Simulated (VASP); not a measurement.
TlCl under changes of volume

One of the cells (34.040 Å³/atom); the others are scaled copies at fixed shape and fractional positions:

```
CELL_PARAMETERS angstrom
0.00000 3.24087 3.24087
3.24087 0.00000 3.24087
3.24087 3.24087 0.00000
ATOMIC_POSITIONS crystal
Tl 0.00000 0.00000 0.00000
Cl 0.50000 0.50000 0.50000
```

The cell comes from a database or a generator and needn't be the stable form of this composition.

- Program: VASP 6.6.1
- Functional: PBE
- Potentials or basis: VASP PAW PBE potentials, release 64 (Tl_d, Cl)
- Cutoff: 520 eV
- k mesh: 7 × 7 × 7
- Occupations: fermi-dirac, width 0.05 eV
- Spin: no spin polarisation

```csv
volume (Å³/atom),energy over the lowest point (meV/atom),pressure (GPa),gap on the mesh (eV)
31.370,?,?,?
32.037,14.94,1.8,2.61
32.705,8.30,1.3,2.67
34.040,1.03,0.4,2.78
34.707,0.00,0.0,2.82
35.375,0.42,-0.3,2.87
```

Question: What does the run at 31.370 Å³/atom give?

Answer: Energy over the lowest point 23.93 meV/atom; pressure 2.4 GPa; gap on the mesh 2.54 eV.

Worked out: A Birch-Murnaghan fit of order 3 (a polynomial in V^(-2/3)) to the other rows has its minimum at 34.83 Å³/atom with B0 = V·E''(V) = 18.1 GPa and B' = 4.9. It gives 23.91 meV/atom at 31.370 Å³/atom, against the run's 23.93, and -dE/dV = 2.5 GPa, against 2.4. A straight line through the other rows of the gap, of slope 2.61 eV per unit of ln V (its deformation potential), extrapolates to 2.56 eV, against the run's 2.54.

Energies are extrapolated to zero smearing.

Caveats: spin-orbit coupling is left out, which as a rule narrows the gap of such compounds by several tenths of an eV; an odd mesh through Γ misses points on the zone boundary, where band edges often lie.

Time and hardware: 6 timed runs behind this (PBE equation of state; inputs of 2 atoms) took 10 to 13 s of wall time each (median 12 s), on one MPI rank of Intel Xeon 6975P-C (Granite Rapids). Launch command: `mpirun -np 1 vasp_std > vasp.out`. The hosts were shared, so the times are rough.
